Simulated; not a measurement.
Crystal: YbO.

```xyz
2
Lattice="0.0000 2.4300 2.4300 2.4300 0.0000 2.4300 2.4300 2.4300 0.0000" Properties=species:S:1:pos:R:3 pbc="T T T"
Yb    0.0000    0.0000    0.0000
O     2.4300    2.4300    2.4300
```

Program: an electronic-structure code. Alike in all runs: task single point; potentials or basis built-in PAW; cell as given; smearing fermi-dirac 0.05 eV.

Order these runs on this cell by their band gap on the k mesh, lowest first.
A. level r2SCAN0; spin collinear, ferromagnetic start; k mesh 5 × 5 × 5; cutoff (eV) 500; share of exact exchange 0.25; mesh quality coarse
B. level r2SCAN0 form with a typed share of exact exchange; spin collinear, ferromagnetic start; k mesh 5 × 5 × 5; cutoff (eV) 500; share of exact exchange 0.5; mesh quality coarse
C. level r2SCAN0 form with a typed share of exact exchange; spin collinear, ferromagnetic start; k mesh 5 × 5 × 5; cutoff (eV) 500; share of exact exchange 0.1; mesh quality coarse
D. level r2SCAN0 form with a typed share of exact exchange; spin collinear, ferromagnetic start; k mesh 5 × 5 × 5; cutoff (eV) 500; share of exact exchange 0.15; mesh quality coarse
E. level PBE; spin collinear, random start; k mesh 9 × 9 × 9; cutoff (eV) 420; mesh quality not flagged

E (metal), C (0.47 eV), D (0.92 eV), A (2.02 eV), B (5.26 eV).

Caveats: some runs use coarse meshes; spin-orbit coupling is left out, which moves the levels of the heavy elements; the starting moments weren't kept; the magnetic or orbital state may not be the lowest (some runs); odd divisions of the mesh miss points on the zone boundary, where band edges often lie, so the gap on the mesh can be too wide (some runs); without U or exact exchange the f levels are misplaced, which can shift volumes (some runs).

A k mesh can miss the band edges.

Timing: 5 timed runs behind this (inputs of 2 atoms) needed 1.9 to 34 s of wall time each (median 32 s), on 2 threads of Arm Neoverse V2. Among them: PBE single point, 1.9 s; r2SCAN0 single point, 33 s. Launch command: `dft run input.yaml --threads 2 --pin off --max-ram 5632MiB --backend cpu --events-out ev --progress --plain --runs-dir out`. This isn't a like-for-like benchmark. The hosts were shared, and the program was a development build.
